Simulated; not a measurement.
## Comparing deformations in SnS

All numbers below come from an electronic-structure code, DFT PBE+D3(BJ), scalar-relativistic, plane waves, PAW. Cutoff 420 eV, Γ-centred 10×10×10 k-points, Gaussian smearing of 0.03 eV. No spin polarisation. Energies are free energies at this smearing, counted from the undisturbed cell; pressure is positive in compression.

Reference structure (relaxed at this level; this zinc-blende form isn't the usual structure):

```xyz
2
Lattice="0.0000 3.2536 3.2536 3.2536 0.0000 3.2536 3.2536 3.2536 0.0000" Properties=species:S:1:pos:R:3 pbc="T T T"
Sn    0.0000    0.0000    0.0000
S     4.8804    4.8804    4.8804
```

The cell is strained by ε times a Voigt pattern (xx, yy, zz, yz, xz, xy; engineering shear) with fractional coordinates fixed. τ = (1/V0) dE/dε comes from the stress tensor. Of each scan, only the three points used here are listed.

```csv
pattern,ε,τ (GPa)
"(0, 1, 0, 0, 0, 0)",-0.0100,-0.477
"(0, 1, 0, 0, 0, 0)",0.0000,-0.008
"(0, 1, 0, 0, 0, 0)",0.0100,0.495
"(1, 1, 0, 0, 0, 0)",-0.0050,-0.98
"(1, 1, 0, 0, 0, 0)",0.0000,-0.02
"(1, 1, 0, 0, 0, 0)",0.0050,0.99
```

Problem. Which constants do the scans give, and which deformation costs least for the same size of strain tensor?

Solution. The slope dτ/dε at zero (parabola through three points) is pᵀCp: (0, 1, 0, 0, 0, 0) gives C11 = 49 GPa; (1, 1, 0, 0, 0, 0) gives 2(C11 + C12) = 198 GPa. The size of the strain tensor, ε:ε, is ε² times 1.0, 2.0. Per unit of it the stiffnesses are 49, 99 GPa, so (0, 1, 0, 0, 0, 0) is the softest of these: at ε:ε = (1 %)² the quadratic term costs 0.52 meV/atom against 1.06 for the stiffest. These are clamped-ion values.

The gap closes along the scan, which can put kinks into the curve.

Cost: 19 runs of about 3.2 core-minutes in all, on Intel Xeon Platinum 8175M (Skylake/Cascade Lake) (shared hosts).